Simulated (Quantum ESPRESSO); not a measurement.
# BaC2 (I4/mmm) in Quantum ESPRESSO: notebook

Aim: see how the results for BaC2 move with the level of theory and the settings. Levels: RPBE, revPBE, WC, vdW-DF-cx. Tasks: phonons.

Everything below comes from runs of Quantum ESPRESSO 7.5. Logs are shortened: lines on timing, memory, paths and dates and some standing lists are left out, and cuts for length are marked.

## Step 1: The structure

Symmetry: I4/mmm, No. 139, tetragonal system. The conventional cell has a = 4.407 Å, b = 4.407 Å, c = 7.269 Å, α = 90.00°, β = 90.00°, γ = 90.00°. Ba (site symmetry 4/mmm) is surrounded by 10 C at 3.00 to 3.18 Å. C (site symmetry 4mm) has 1 C at 1.26 Å as nearest neighbours.

The cell comes from a database or a generator and needn't be the stable form of this composition.

## Step 2: Phonons, RPBE

Contents of pw.in:

```
&CONTROL
  calculation = 'scf'
  prefix = 'pwscf'
  outdir = './tmp'
  pseudo_dir = './pseudo'
  tprnfor = .true.
  tstress = .true.
  disk_io = 'low'
/
&SYSTEM
  ibrav = 0
  celldm(1) = 8
  nat = 3
  ntyp = 2
  ecutwfc = 45
  ecutrho = 360
  nbnd = 15
  input_dft = 'rpbe'
  occupations = 'smearing'
  smearing = 'fd'
  degauss = 0.00367493
/
&ELECTRONS
  conv_thr = 6d-10
  electron_maxstep = 120
  mixing_beta = 0.5
/
ATOMIC_SPECIES
Ba   137.3270 ba_pbe_v1.uspp.F.UPF
C     12.0110 c_pbe_v1.2.uspp.F.UPF
CELL_PARAMETERS alat
 -0.5205063999827   0.5205063999827   0.8585245464837
  0.5205063999827  -0.5205063999827   0.8585245464837
  0.5205063999827   0.5205063999827  -0.8585245464837
ATOMIC_POSITIONS crystal
Ba     0.0000000000    0.0000000000    0.0000000000
C      0.4129920000    0.4129920000    0.0000000000
C      0.5870080000    0.5870080000    0.0000000000
K_POINTS automatic
4 4 4 1 1 1
```

Contents of relax.in:

```
&CONTROL
  calculation = 'vc-relax'
  prefix = 'pwscf'
  outdir = './tmp'
  pseudo_dir = './pseudo'
  tprnfor = .true.
  tstress = .true.
  disk_io = 'low'
  nstep = 40
  forc_conv_thr = 0.0001
  etot_conv_thr = 1d-06
/
&SYSTEM
  ibrav = 0
  celldm(1) = 8
  nat = 3
  ntyp = 2
  ecutwfc = 45
  ecutrho = 360
  nbnd = 15
  input_dft = 'rpbe'
  occupations = 'smearing'
  smearing = 'fd'
  degauss = 0.00367493
/
&ELECTRONS
  conv_thr = 6d-10
  electron_maxstep = 120
  mixing_beta = 0.5
/
&IONS
  ion_dynamics = 'bfgs'
/
&CELL
  cell_dynamics = 'bfgs'
  press = 0
  press_conv_thr = 0.2
/
ATOMIC_SPECIES
Ba   137.3270 ba_pbe_v1.uspp.F.UPF
C     12.0110 c_pbe_v1.2.uspp.F.UPF
CELL_PARAMETERS alat
 -0.5205063999827   0.5205063999827   0.8585245464837
  0.5205063999827  -0.5205063999827   0.8585245464837
  0.5205063999827   0.5205063999827  -0.8585245464837
ATOMIC_POSITIONS crystal
Ba     0.0000000000    0.0000000000    0.0000000000
C      0.4129920000    0.4129920000    0.0000000000
C      0.5870080000    0.5870080000    0.0000000000
K_POINTS automatic
4 4 4 1 1 1
```

Contents of scf2.in:

```
&CONTROL
  calculation = 'scf'
  prefix = 'pwscf'
  outdir = './tmp'
  pseudo_dir = './pseudo'
  tprnfor = .true.
  tstress = .true.
  disk_io = 'low'
/
&SYSTEM
  ibrav = 0
  celldm(1) = 8
  nat = 3
  ntyp = 2
  ecutwfc = 45
  ecutrho = 360
  nbnd = 15
  input_dft = 'rpbe'
  occupations = 'fixed'
/
&ELECTRONS
  conv_thr = 1d-13
  electron_maxstep = 120
  mixing_beta = 0.5
  startingpot = 'file'
  startingwfc = 'file'
/
ATOMIC_SPECIES
Ba   137.3270 ba_pbe_v1.uspp.F.UPF
C     12.0110 c_pbe_v1.2.uspp.F.UPF
CELL_PARAMETERS alat
 -0.5277553281932   0.5277553281932   0.8619657480084
  0.5277553281932  -0.5277553281932   0.8619657480084
  0.5277553281932   0.5277553281932  -0.8619657480084
ATOMIC_POSITIONS crystal
Ba     0.0000000000    0.0000000000    0.0000000000
C      0.4132773199    0.4132773199    0.0000000000
C      0.5867226801    0.5867226801    0.0000000000
K_POINTS automatic
4 4 4 1 1 1
```

Contents of ph.in:

```
phonons of BaC2
&INPUTPH
  prefix = 'pwscf'
  outdir = './tmp'
  tr2_ph = 1d-18
  fildyn = 'dyn'
  niter_ph = 90
  alpha_mix(1) = 0.7
  epsil = .true.
/
0.0000000000 0.0000000000 0.0000000000
```

Contents of dynmat.in:

```
&INPUT
  fildyn = 'dyn'
  asr = 'crystal'
  lperm = .true.
  filout = 'dynmat.disp'
  fileig = 'dynmat.eig'
/
```

Contents of dynmat_lo.in:

```
&INPUT
  fildyn = 'dyn'
  asr = 'crystal'
  filout = 'dynmat_lo.disp'
  fileig = 'dynmat_lo.eig'
  q(1) = 1
  q(2) = 0
  q(3) = 0
/
```

Potentials or basis: GBRV 1.5 PBE.

Started as:

```bash
OMP_NUM_THREADS=1 mpirun -n 4 pw.x -nk 2 -in pw.in > pw.out
OMP_NUM_THREADS=1 mpirun -n 4 pw.x -nk 2 -in relax.in > relax.out
OMP_NUM_THREADS=1 mpirun -n 4 pw.x -nk 2 -in scf2.in > scf2.out
OMP_NUM_THREADS=1 mpirun -n 4 ph.x -nk 2 -in ph.in > ph.out
OMP_NUM_THREADS=1 mpirun -n 1 dynmat.x -in dynmat.in > dynmat.out
OMP_NUM_THREADS=1 mpirun -n 1 dynmat.x -in dynmat_lo.in > dynmat_lo.out
```

pw.out:

```text
This program is part of the open-source Quantum ESPRESSO suite
     for quantum simulation of materials; please cite
         "P. Giannozzi et al., J. Phys.:Condens. Matter 21 395502 (2009);
         "P. Giannozzi et al., J. Phys.:Condens. Matter 29 465901 (2017);
         "P. Giannozzi et al., J. Chem. Phys. 152 154105 (2020);
     in publications or presentations arising from this work. More details at

     IMPORTANT: XC functional enforced from input :
     Exchange-correlation= RPBE
                           (   1   4  44   4   0   0   0)
     Any further DFT definition will be discarded
     Please, verify this is what you really want

     Message from routine setup:
     using ibrav=0 with symmetry is DISCOURAGED, use correct ibrav instead

     K-points division:     npool     =       2
     Subspace diagonalization in iterative solution of the eigenvalue problem:
     a serial algorithm will be used

     --------------------
     sticks:   dense  smooth     PW     G-vecs:    dense   smooth      PW
     Min        1165     582    169                27466     9734    1571
     Max        1166     583    170                27467     9735    1572
     Sum        2331    1165    339                54933    19469    3143

     Using Slab Decomposition

     bravais-lattice index     =            0
     lattice parameter (alat)  =       8.0000  a.u.
     unit-cell volume          =     476.3595 (a.u.)^3
     number of atoms/cell      =            3
     number of atomic types    =            2
     number of electrons       =        18.00
     number of Kohn-Sham states=           15
     kinetic-energy cutoff     =      45.0000  Ry
     charge density cutoff     =     360.0000  Ry
     scf convergence threshold =      6.0E-10
     mixing beta               =       0.5000
     number of iterations used =            8  plain     mixing
     Exchange-correlation= RPBE
                           (   1   4  44   4   0   0   0)

     celldm(1)=   8.000000  celldm(2)=   0.000000  celldm(3)=   0.000000
     celldm(4)=   0.000000  celldm(5)=   0.000000  celldm(6)=   0.000000

     crystal axes: (cart. coord. in units of alat)
               a(1) = (  -0.520506   0.520506   0.858525 )
               a(2) = (   0.520506  -0.520506   0.858525 )
               a(3) = (   0.520506   0.520506  -0.858525 )

     reciprocal axes: (cart. coord. in units 2 pi/alat)
               b(1) = ( -0.000000  0.960603  0.582395 )
               b(2) = (  0.960603 -0.000000  0.582395 )
               b(3) = (  0.960603  0.960603  0.000000 )

     PseudoPot. # 1 for Ba read from file:
     ba_pbe_v1.uspp.F.UPF
     Pseudo is Ultrasoft + core correction, Zval = 10.0
     Generated by new atomic code, or converted to UPF format
     Using radial grid of  907 points,  7 beta functions with:
                l(1) =   0
                l(2) =   0
                l(3) =   1
                l(4) =   1
                l(5) =   2
                l(6) =   2
                l(7) =   3
     Q(r) pseudized with  6 coefficients,  rinner =    1.700   1.700   1.700
                                                       1.700   1.700   1.700
                                                       1.700

     PseudoPot. # 2 for C  read from file:
     c_pbe_v1.2.uspp.F.UPF
     Pseudo is Ultrasoft + core correction, Zval =  4.0
     Generated by new atomic code, or converted to UPF format
     Using radial grid of  721 points,  4 beta functions with:
                l(1) =   0
                l(2) =   0
                l(3) =   1
                l(4) =   1
     Q(r) pseudized with  8 coefficients,  rinner =    1.100   1.100   1.100

     atomic species   valence    mass     pseudopotential
     Ba               10.00   137.32700     Ba( 1.00)
     C                 4.00    12.01100     C ( 1.00)

     16 Sym. Ops., with inversion, found

   Cartesian axes

     site n.     atom                  positions (alat units)
         1        Ba     tau(   1) = (   0.0000000   0.0000000   0.0000000  )
         2        C      tau(   2) = (   0.0000000   0.0000000   0.7091275  )
         3        C      tau(   3) = (   0.0000000   0.0000000   1.0079216  )

     number of k points=    11  Fermi-Dirac smearing, width (Ry)=  0.0037
                       cart. coord. in units 2pi/alat
        k(    1) = (   0.2401507   0.2401507   0.1455986), wk =   0.2500000
        k(    2) = (   0.4803015   0.4803015   0.1455986), wk =   0.1250000
        k(    3) = (   0.0000000   0.0000000   0.1455986), wk =   0.0625000
        k(    4) = (   0.4803015   0.2401507   0.2911973), wk =   0.2500000
        k(    5) = (  -0.0000000  -0.2401507   0.2911973), wk =   0.2500000
        k(    6) = (  -0.0000000   0.4803015  -0.1455986), wk =   0.2500000
        k(    7) = (  -0.7204522  -0.2401507  -0.1455986), wk =   0.2500000
        k(    8) = (   0.0000000   0.2401507   0.0000000), wk =   0.1250000
        k(    9) = (   0.2401507   0.4803015   0.0000000), wk =   0.2500000
        k(   10) = (  -0.0000000  -0.0000000   0.4367959), wk =   0.0625000
        k(   11) = (  -0.0000000   0.7204522   0.0000000), wk =   0.1250000

     Dense  grid:    54933 G-vectors     FFT dimensions: (  60,  60,  60)

     Smooth grid:    19469 G-vectors     FFT dimensions: (  40,  40,  40)

     Initial potential from superposition of free atoms

     starting charge      17.9849, renormalised to      18.0000

     negative rho (up, down):  9.451E-02 0.000E+00
     Starting wfcs are   21 randomized atomic wfcs

     Self-consistent Calculation

     iteration #  1     ecut=    45.00 Ry     beta= 0.50
     Davidson diagonalization with overlap
     ethr =  1.00E-02,  avg # of iterations =  2.0

     negative rho (up, down):  9.207E-02 0.000E+00

     total energy              =     -93.15637407 Ry
     estimated scf accuracy    <       0.68495386 Ry

     iteration #  2     ecut=    45.00 Ry     beta= 0.50
     Davidson diagonalization with overlap
     ethr =  3.81E-03,  avg # of iterations =  2.0

     negative rho (up, down):  9.094E-02 0.000E+00

     total energy              =     -93.31292493 Ry
     estimated scf accuracy    <       0.03063228 Ry

     iteration #  3     ecut=    45.00 Ry     beta= 0.50
     Davidson diagonalization with overlap
     ethr =  1.70E-04,  avg # of iterations =  5.0

     negative rho (up, down):  8.925E-02 0.000E+00

     total energy              =     -93.31800071 Ry
     estimated scf accuracy    <       0.00459433 Ry

     iteration #  4     ecut=    45.00 Ry     beta= 0.50
     Davidson diagonalization with overlap
     ethr =  2.55E-05,  avg # of iterations =  7.5

     negative rho (up, down):  8.888E-02 0.000E+00

     total energy              =     -93.31858685 Ry
     estimated scf accuracy    <       0.00043974 Ry

     iteration #  5     ecut=    45.00 Ry     beta= 0.50
     Davidson diagonalization with overlap
     ethr =  2.44E-06,  avg # of iterations =  4.9

     negative rho (up, down):  8.867E-02 0.000E+00

     total energy              =     -93.31873537 Ry
     estimated scf accuracy    <       0.00009606 Ry

     iteration #  6     ecut=    45.00 Ry     beta= 0.50
     Davidson diagonalization with overlap
     ethr =  5.34E-07,  avg # of iterations =  2.0

     negative rho (up, down):  8.864E-02 0.000E+00

     total energy              =     -93.31876401 Ry
     estimated scf accuracy    <       0.00000127 Ry

     iteration #  7     ecut=    45.00 Ry     beta= 0.50
     Davidson diagonalization with overlap
     ethr =  7.07E-09,  avg # of iterations =  2.7

     negative rho (up, down):  8.863E-02 0.000E+00

     total energy              =     -93.31876533 Ry
     estimated scf accuracy    <       0.00000013 Ry

     iteration #  8     ecut=    45.00 Ry     beta= 0.50
     Davidson diagonalization with overlap
     ethr =  7.43E-10,  avg # of iterations =  2.8

     negative rho (up, down):  8.863E-02 0.000E+00

     total energy              =     -93.31876545 Ry
     estimated scf accuracy    <       0.00000002 Ry

     iteration #  9     ecut=    45.00 Ry     beta= 0.50
     Davidson diagonalization with overlap
     ethr =  9.49E-11,  avg # of iterations =  2.0

     negative rho (up, down):  8.863E-02 0.000E+00

     End of self-consistent calculation

          k = 0.2402 0.2402 0.1456 (  2431 PWs)   bands (ev):

   -21.2727  -7.6226  -6.5093  -6.3381  -6.0056   1.7628   3.1030   3.8546
     4.2725   7.6333  10.1456  10.3884  10.8417  11.3281  12.8534

          k = 0.4803 0.4803 0.1456 (  2440 PWs)   bands (ev):

   -21.2508  -7.2459  -6.7268  -6.6317  -6.3311   1.8683   3.6750   3.8733
     4.4971   7.0254   9.4611  11.3523  12.7235  12.8396  13.1847

          k = 0.0000 0.0000 0.1456 (  2415 PWs)   bands (ev):

   -21.2953  -7.2685  -6.3839  -6.3839  -6.2698   1.8032   3.9145   3.9531
     3.9531   8.5503   8.5503   8.6583   9.9556  10.9015  12.8245

          k = 0.4803 0.2402 0.2912 (  2426 PWs)   bands (ev):

   -21.2592  -7.6728  -6.5202  -6.3858  -6.0832   1.5375   3.3434   3.4914
     4.8122   8.6132   8.7374  11.3960  12.0993  12.4521  12.6821

          k =-0.0000-0.2402 0.2912 (  2425 PWs)   bands (ev):

   -21.2770  -7.6493  -6.3922  -6.3827  -6.0079   1.4742   3.3443   3.5506
     4.7606   9.0479   9.6310   9.7584  11.1811  11.7918  11.9487

          k =-0.0000 0.4803-0.1456 (  2426 PWs)   bands (ev):

   -21.2677  -7.8702  -6.4003  -6.3508  -5.7939   1.6397   2.9209   3.2601
     4.5173   9.0983   9.8930  10.6339  11.4585  11.9648  12.8024

          k =-0.7205-0.2402-0.1456 (  2426 PWs)   bands (ev):

   -21.2637  -7.6071  -6.5877  -6.4635  -5.9998   1.6843   3.1868   3.6944
     4.6765   8.9445   9.5969  10.1961  11.5453  12.1923  12.8669

          k = 0.0000 0.2402 0.0000 (  2439 PWs)   bands (ev):

   -21.2860  -7.5972  -6.3523  -6.3168  -6.0249   2.1348   3.0836   3.6139
     3.9023   8.2064   8.5802   9.7389  10.8812  11.8227  12.9916

          k = 0.2402 0.4803 0.0000 (  2433 PWs)   bands (ev):

   -21.2593  -7.6223  -6.5234  -6.4154  -6.1427   2.0258   3.2843   3.5455
     4.2091   7.3405  10.8172  11.2603  11.7894  11.9665  12.8571

          k =-0.0000-0.0000 0.4368 (  2406 PWs)   bands (ev):

   -21.2774  -7.2577  -6.5204  -6.4439  -6.4439   1.6783   3.8586   3.8586
     4.7341   7.9719  10.6139  10.6139  10.8312  11.3103  12.6067

          k =-0.0000 0.7205 0.0000 (  2421 PWs)   bands (ev):

   -21.2681  -7.5872  -6.5849  -6.4131  -6.0692   1.8553   3.3268   3.5380
     4.5332   8.8498  10.3281  10.9915  11.6566  11.9358  12.1112

     the Fermi energy is     5.9235 ev

!    total energy              =     -93.31876546 Ry
     estimated scf accuracy    <          5.0E-10 Ry
     smearing contrib. (-TS)   =      -0.00000000 Ry
     internal energy E=F+TS    =     -93.31876546 Ry

     The total energy is F=E-TS. E is the sum of the following terms:
     one-electron contribution =     -11.90607650 Ry
     hartree contribution      =      13.18266145 Ry
     xc contribution           =     -34.87672679 Ry
     ewald contribution        =     -59.71862362 Ry

     convergence has been achieved in   9 iterations

     negative rho (up, down):  8.863E-02 0.000E+00

     Forces acting on atoms (cartesian axes, Ry/au):

     atom    1 type  1   force =    -0.00000000   -0.00000000    0.00000000
     atom    2 type  2   force =     0.00000000    0.00000000    0.00073638
     atom    3 type  2   force =    -0.00000000   -0.00000000   -0.00073638

     Total force =     0.001041     Total SCF correction =     0.000023

     Computing stress (Cartesian axis) and pressure

     negative rho (up, down):  8.863E-02 0.000E+00
          total   stress  (Ry/bohr**3)                   (kbar)     P=       11.60
   0.00008797   0.00000000  -0.00000000           12.94        0.00       -0.00
  -0.00000000   0.00008797  -0.00000000           -0.00       12.94       -0.00
  -0.00000000   0.00000000   0.00006055           -0.00        0.00        8.91

=------------------------------------------------------------------------------=
   JOB DONE.
=------------------------------------------------------------------------------=
```

It took 7.6 min on 4 MPI ranks of Intel Xeon at 2.50GHz (Skylake/Cascade Lake), shared host; peak memory 0.64 GiB.

Results:

```yaml
Free_energy: -1269.6761 eV
Relaxed_volume: 24.29 Å³/atom
Relaxed_cell: a = 4.827 Å, b = 4.827 Å, c = 4.827 Å, α = 124.86°, β = 124.86°, γ = 81.78°
Space_group_after_relaxing_to_0.05_Å: I4/mmm (No. 139)
Pressure_after_relaxing: 0.0 GPa
Electronic_dielectric_tensor_diagonal: 3.18, 3.18, 3.66
Born_charges_mean_of_the_diagonal: Ba +2.50; C -1.25 e
Highest_phonon_frequency_at_Γ_LO-TO_splitting_left_out: 1857 cm⁻¹
Static_dielectric_tensor_diagonal: 15.24, 15.24, 10.81
```

Forces on the atoms (eV/Å):
```
Ba   0.000  0.000  0.000
C    0.000  0.000  0.002
C    0.000  0.000 -0.002
```

The path:
| step | energy change (eV) | largest force (eV/Å) | pressure (GPa) | volume (Å³) |
| --- | --- | --- | --- | --- |
| 1 | 0.0000 | 0.0189 | 1.16 | 70.59 |
| 2 | -0.0028 | 0.0851 | 0.86 | 71.01 |
| 3 | -0.0051 | 0.0829 | 0.76 | 71.44 |
| 4 | -0.0074 | 0.0499 | 0.29 | 72.11 |
| 5 | -0.0084 | 0.0459 | 0.00 | 72.85 |
| 6 | -0.0084 | 0.0064 | -0.04 | 72.87 |
| 7 | -0.0085 | 0.0072 | -0.05 | 72.88 |
| 8 | -0.0085 | 0.0117 | -0.04 | 72.88 |
| 9 | -0.0086 | 0.0074 | -0.01 | 72.86 |
| 10 | -0.0086 | 0.0021 | 0.00 | 72.86 |

Final structure:
```yaml
crystal:
  lattice:
    - [-2.23421, 2.23421, 3.64906]
    - [2.23421, -2.23421, 3.64906]
    - [2.23421, 2.23421, -3.64906]
  atoms:
    - { symbol: Ba, position: [0.00000, 0.00000, 0.00000] }
    - { symbol: C, position: [0.41328, 0.41328, 0.00000] }
    - { symbol: C, position: [0.58672, 0.58672, 0.00000] }
```

Levels at points of the mesh, in eV from the valence-band top:
| k point | band 7 | band 8 | band 9 | band 10 | band 11 | band 12 |
| --- | --- | --- | --- | --- | --- | --- |
| (0.12, 0.12, 0.12) | -1.65 | -0.95 | -0.52 | 2.87 | 5.31 | 5.50 |

Phonon frequencies in cm⁻¹ (negative: imaginary):
```
              q point                        frequencies
(0.000, 0.000, 0.000)  -5 -1 -1 132 132 162 162 168 1857
```

Electronic dielectric tensor:
```
3.18 0.00 0.00
0.00 3.18 0.00
0.00 0.00 3.66
```

Born effective charge tensors (e):
atom 1, Ba
```
2.52 0.00 0.00
0.00 2.52 0.00
0.00 0.00 2.48
```
atom 2, C
```
-1.26  0.00  0.00
 0.00 -1.26  0.00
 0.00  0.00 -1.24
```
atom 3, C
```
-1.26  0.00  0.00
 0.00 -1.26  0.00
 0.00  0.00 -1.24
```

Optical modes at Γ, degenerate ones joined, polar ones without the macroscopic field:
```csv
cm⁻¹,components,symmetry,active in,"IR intensity, summed ((D/Å)²/amu)"
132,2,Eu,IR,14.30
162,2,Eg,Raman,0.00
169,1,A2u,IR,6.94
1857,1,A1g,Raman,0.00
```

Zone-centre frequencies without and with the macroscopic field along x (cm⁻¹):
|  | optical modes in rising order |
| --- | --- |
| without | 132 132 162 162 169 1857 |
| with the field | 132 162 162 169 288 1857 |

Static dielectric tensor, electrons and zone-centre modes:
```
15.24  0.00  0.00
 0.00 15.24  0.00
 0.00  0.00 10.81
```

Caveat: the potentials were made for another functional, which shifts forces and pressure. Spin-orbit coupling is left out, which matters for the levels of Ba.

[end of part 1 of 3]
